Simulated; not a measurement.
# SiC (P6_3mc): how the settings move a single-point run

Aim: see which settings change the result for SiC (P6_3mc), by how much, and at what cost.

Computed with an electronic-structure code (reference: DFT r2SCAN, scalar-relativistic, plane waves, PAW, unless a step's input says otherwise).

## Step 1: The starting structure

It takes space group P6_3mc (No. 186, hexagonal). The conventional cell has a = 3.076 Å, b = 3.076 Å, c = 5.047 Å, α = 90.00°, β = 90.00°, γ = 120.00°. Si (site symmetry 3m) has 4 C at 1.88 to 1.90 Å in its first shell of neighbours. C (site symmetry 3m) is surrounded by 4 Si at 1.88 to 1.90 Å.

Coordinates:

```cif
data_structure
_symmetry_space_group_name_H-M 'P6_3mc'
_symmetry_Int_Tables_number 186
_cell_length_a 3.0755
_cell_length_b 3.0755
_cell_length_c 5.0474
_cell_angle_alpha 90.000
_cell_angle_beta 90.000
_cell_angle_gamma 120.000
_cell_volume 41.35
loop_
_atom_site_label
_atom_site_type_symbol
_atom_site_symmetry_multiplicity
_atom_site_Wyckoff_symbol
_atom_site_fract_x
_atom_site_fract_y
_atom_site_fract_z
_atom_site_occupancy
Si1 Si 2 b 0.33333 0.66667 0.00457 1
C1 C 2 b 0.33333 0.66667 0.38043 1
```

## Step 2: Reference

Contents of input.yaml:

```yaml
crystal:
  lattice:
    - [3.0755278798, 0.0, 0.0]
    - [-1.5377639399, 2.6634852739, 0.0]
    - [0.0, 0.0, 5.0473895487]
  atoms:
    - { symbol: Si, position: [0.3333333333, 0.6666666667, 0.0045711878] }
    - { symbol: Si, position: [0.6666666667, 0.3333333333, 0.5045711878] }
    - { symbol: C, position: [0.3333333333, 0.6666666667, 0.3804288122] }
    - { symbol: C, position: [0.6666666667, 0.3333333333, 0.8804288122] }
basis:
  ecutwfc: 500
  ecutrho_ratio: 4
kpoints:
  mp_grid: { grid: [8, 8, 6] }
  band_path:
    path:
      - [[0.0, 0.0, 0.0], [0.5, 0.0, 0.0], [0.33333333, 0.33333333, 0.0], [0.0, 0.0, 0.0], [0.0, 0.0, 0.5], [0.5, 0.0, 0.5], [0.33333333, 0.33333333, 0.5], [0.0, 0.0, 0.5]]
      - [[0.5, 0.0, 0.5], [0.5, 0.0, 0.0]]
      - [[0.33333333, 0.33333333, 0.5], [0.33333333, 0.33333333, 0.0]]
    npoints: 14
hamiltonian:
  xc: r2scan
scf:
  occupations: { method: gaussian, width: 0.05 }
  n_extra_bands: 11
output:
  forces: true
  stress: true
  eigenvalues: true
  populations: true
  dos: { projected: true, de: 0.02, nscf_kmesh: { grid: [12, 12, 9] } }
  bader: true
  write_density: true
  write_potential: true
  elf: true
  volumetric_format: npy
```

Launch:

```bash
$ dft run input.yaml --threads 4 --pin off --max-ram 7168MiB --backend cpu --events-out ev --progress --plain --runs-dir out
```

## Step 3: Variant: xc rpbe, occupations.width 0.025

Contents of input.yaml:

```yaml
crystal:
  lattice:
    - [3.075527879769, 0.0, 0.0]
    - [-1.537763939884, 2.663485273927, 0.0]
    - [0.0, 0.0, 5.0473895487]
  atoms:
    - { symbol: Si, position: [0.3333333333333, 0.6666666666667, 0.0045711878] }
    - { symbol: Si, position: [0.6666666666667, 0.3333333333333, 0.5045711878] }
    - { symbol: C, position: [0.3333333333333, 0.6666666666667, 0.3804288122] }
    - { symbol: C, position: [0.6666666666667, 0.3333333333333, 0.8804288122] }
basis:
  ecutwfc: 500
  ecutrho_ratio: 4
kpoints:
  mp_grid: { grid: [8, 8, 6] }
hamiltonian:
  xc: rpbe
scf:
  occupations: { method: gaussian, width: 0.025 }
output:
  forces: true
  stress: true
```

## Step 4: Changing settings: xc revpbe, occupations.method cold, occupations.width 0.1

Contents of input.yaml:

```yaml
crystal:
  lattice:
    - [3.075527879769, 0.0, 0.0]
    - [-1.537763939884, 2.663485273927, 0.0]
    - [0.0, 0.0, 5.0473895487]
  atoms:
    - { symbol: Si, position: [0.3333333333333, 0.6666666666667, 0.0045711878] }
    - { symbol: Si, position: [0.6666666666667, 0.3333333333333, 0.5045711878] }
    - { symbol: C, position: [0.3333333333333, 0.6666666666667, 0.3804288122] }
    - { symbol: C, position: [0.6666666666667, 0.3333333333333, 0.8804288122] }
basis:
  ecutwfc: 500
  ecutrho_ratio: 4
kpoints:
  mp_grid: { grid: [8, 8, 6] }
hamiltonian:
  xc: revpbe
scf:
  occupations: { method: cold, width: 0.1 }
output:
  forces: true
  stress: true
```

## Step 5: Changing settings: lower_state_search light, spin_polarized true

Contents of input.yaml:

```yaml
crystal:
  lattice:
    - [3.075527879769, 0.0, 0.0]
    - [-1.537763939884, 2.663485273927, 0.0]
    - [0.0, 0.0, 5.0473895487]
  atoms:
    - { symbol: Si, position: [0.3333333333333, 0.6666666666667, 0.0045711878] }
    - { symbol: Si, position: [0.6666666666667, 0.3333333333333, 0.5045711878] }
    - { symbol: C, position: [0.3333333333333, 0.6666666666667, 0.3804288122] }
    - { symbol: C, position: [0.6666666666667, 0.3333333333333, 0.8804288122] }
basis:
  ecutwfc: 500
  ecutrho_ratio: 4
kpoints:
  mp_grid: { grid: [8, 8, 6] }
hamiltonian:
  xc: r2scan
scf:
  occupations: { method: gaussian, width: 0.05 }
  lower_state_search: light
output:
  forces: true
  stress: true
magnetization:
  spin_polarized: true
```

## Step 6: Changed: spin_polarized true

Contents of input.yaml:

```yaml
crystal:
  lattice:
    - [3.075527879769, 0.0, 0.0]
    - [-1.537763939884, 2.663485273927, 0.0]
    - [0.0, 0.0, 5.0473895487]
  atoms:
    - { symbol: Si, position: [0.3333333333333, 0.6666666666667, 0.0045711878] }
    - { symbol: Si, position: [0.6666666666667, 0.3333333333333, 0.5045711878] }
    - { symbol: C, position: [0.3333333333333, 0.6666666666667, 0.3804288122] }
    - { symbol: C, position: [0.6666666666667, 0.3333333333333, 0.8804288122] }
basis:
  ecutwfc: 500
  ecutrho_ratio: 4
kpoints:
  mp_grid: { grid: [8, 8, 6] }
hamiltonian:
  xc: r2scan
scf:
  occupations: { method: gaussian, width: 0.05 }
output:
  forces: true
  stress: true
magnetization:
  spin_polarized: true
```

Before running it: what results should come out? Wanted: for each run, ending; energy change; pressure; gap; force.

As calculated:

```csv
run,ending,energy change,pressure (GPa),gap (eV),force (eV/Å),cycles,time
reference,converged,0,0.0,2.91,0.00,7,13 s
"1: xc rpbe, occupations.width 0.025",converged,not comparable,6.8,2.57,0.00,6,0.69 s
"2: xc revpbe, occupations.method cold, occupations.width 0.1",converged,not comparable,6.0,2.56,0.00,5,0.62 s
"3: lower_state_search light, spin_polarized true",converged,0.0 meV/atom,0.0,2.91,0.00,10,1.9 s
4: spin_polarized true,converged,0.0 meV/atom,0.0,2.91,0.00,10,2 s
```

Times don't compare one to one where runs were asked for different outputs or read a saved state (see the inputs); cycles may leave out searches for a lower state.

Residual by cycle in the longest SCF loop of each run; runs are numbered as in the table. The quantity is the density residual dr2, in eV.

```csv
cycle,reference,run 1,run 2,run 3,run 4
1,0.00897,0.0032,0.00301,9.15,9.15
2,0.0037,3.7e-4,2.9e-4,1.38,1.38
3,0.00112,4.8e-5,3.9e-5,0.119,0.119
4,2.0e-5,1.1e-6,7.0e-7,0.122,0.122
5,2.2e-6,2.7e-8,1.5e-8,0.0445,0.0445
6,1.3e-7,4.7e-10,-,0.0165,0.0165
7,5.2e-9,-,-,1.9e-5,1.9e-5
8,-,-,-,4.1e-6,4.1e-6
9,-,-,-,1.9e-7,1.9e-7
10,-,-,-,5.6e-9,5.6e-9
```

What this shows: Of the converged runs whose energies compare with the reference's, none moves it noticeably. The pressure spans 0.0 to 6.8 GPa over the reference and the converged variants. The gap spans 2.56 to 2.91 eV over the reference and the converged variants.

These are semilocal Kohn-Sham gaps, which aren't the measured quantity. Such gaps usually fall short of the measured ones.

**Sources of the measured values.**

The hexagonal space group P6₃mc covers several stackings of SiC, so each value below belongs to the polytype named.

For 6H at 292 K, polarised infrared reflectance puts the E1(TO) mode at 797.5 cm⁻¹ and the LO mode for E ⊥ c at a wavelength of 10.26 µm [2]. The TO value is a one-oscillator fit to a gray crystal, with reflectance scaled to a 97% maximum; the colour is linked to impurities that should not affect the main band [2].

For E ∥ c, A1(TO) is fitted at 787.8 cm⁻¹; its position is hard to constrain but clearly below that for E ⊥ c [2]. The corresponding A1(LO) is 966.9 cm⁻¹ with one oscillator and 968.9 cm⁻¹ with four [2]. Compiled 6H dielectric constants along c are 10.03 (static) and 6.70 (high-frequency) [3]. Their ratio, about 1.5, matches the squared LO/TO frequency ratio; this is a consistency check rather than independent support, since static constants of SiC are commonly derived from phonon frequencies by this very relation.

The four-oscillator fit adds weak features at 836.0 (broad), 883.7 and 888.5 cm⁻¹; the source suggests that impurities are connected with the strength of the folded modes [2]. A synthetic moissanite gem shows a further weak mode at 970.0 cm⁻¹ for E ⊥ c, which the source finds consistent with zone folding [2].

Hard X-ray photoemission from n-type 4H wafers, through about 10 nm of annealed SiO₂ on the Si face, gives C 1s at 282.7 eV, alike for four annealing atmospheres [6]. For the N₂-annealed sample, Si 1s lies at 1840.5 ± 0.1 eV, and Si 2s at 151.8 and 151.9 ± 0.1 eV with 6 and 4 keV photons [6]. These energies depend on the Fermi level, so splittings compare better with theory than absolute positions.

Compiled 6H bond lengths are 1.886 Å (three bonds) and 1.894 Å (along the stacking axis) [7]. Compiled cyclotron-resonance masses for 6H are 0.66 ± 0.02 (perpendicular) and 1.85 ± 0.03 m₀ (parallel) for holes, and 0.48 ± 0.02 m₀ for electrons (perpendicular) [8].

The compiled 6H indirect gap, 3.02 eV, is labelled room temperature [4] but matches the known low-temperature excitonic gap. Zero-point motion and exciton binding both place such an edge below a static quasiparticle gap.

Raman lines of a natural 6H grain from siliceous breccia include A1(LO) at 963.0 ± 0.3 cm⁻¹, below both infrared results, and E2(TO) at 762.0 and 783.0 ± 0.3 cm⁻¹ [1]. The E2 lines are unusual, lying some 5 cm⁻¹ below their customary positions.

Several compiled values are doubtful. The 4H c axis of 10.053 Å [3] is roughly 0.3% short. The 6H expansion along a, 4.3 × 10⁻⁶ /K [5], is too high for room temperature, where about 3 × 10⁻⁶ /K is usual. The 4H exciton binding energy of 35 meV [9] compares with a usual 20 meV. The 6H "optical phonon energy" of 0.104 eV [10] falls between the zone-centre TO and LO energies and represents neither.

Sources

[1] "Insight into the structural, elastic and electronic properties of a new orthorhombic 6O-SiC polytype" (2020, doi:10.1038/s41598-020-64415-4)
[2] "Optical properties of silicon carbide for astrophysical applications I. New laboratory infrared reflectance spectra and optical constants" (2008, arXiv:0803.1210)
[3] a printed reference work, on basic parameters of silicon carbide polytypes
[4] a printed reference work, on semiconductor band gaps, excitons and lattice parameters
[5] a printed reference work, on material properties of III-nitride semiconductors and SiC
[6] "Effects of nitridation on SiC/SiO$_2$ structures studied by hard X-ray photoelectron spectroscopy" (2019, arXiv:1912.06592)
[7] a printed reference work, on structural, mechanical and thermal properties of silicon carbide polytypes
[8] a printed reference work, on effective masses and transport in group IV semiconductors
[9] a printed reference work, on zinc oxide ultraviolet photodetectors and wide-gap semiconductors
[10] a printed reference work, on MESFET devices and semiconductor material properties

Run times: 5 timed runs behind this (inputs of 4 atoms) took 0.62 to 13 s of wall time each (median 1.9 s), on 4 threads of Arm Neoverse V2. For example: r2SCAN single point, 13 s. The hosts were shared, and the program was a development build.
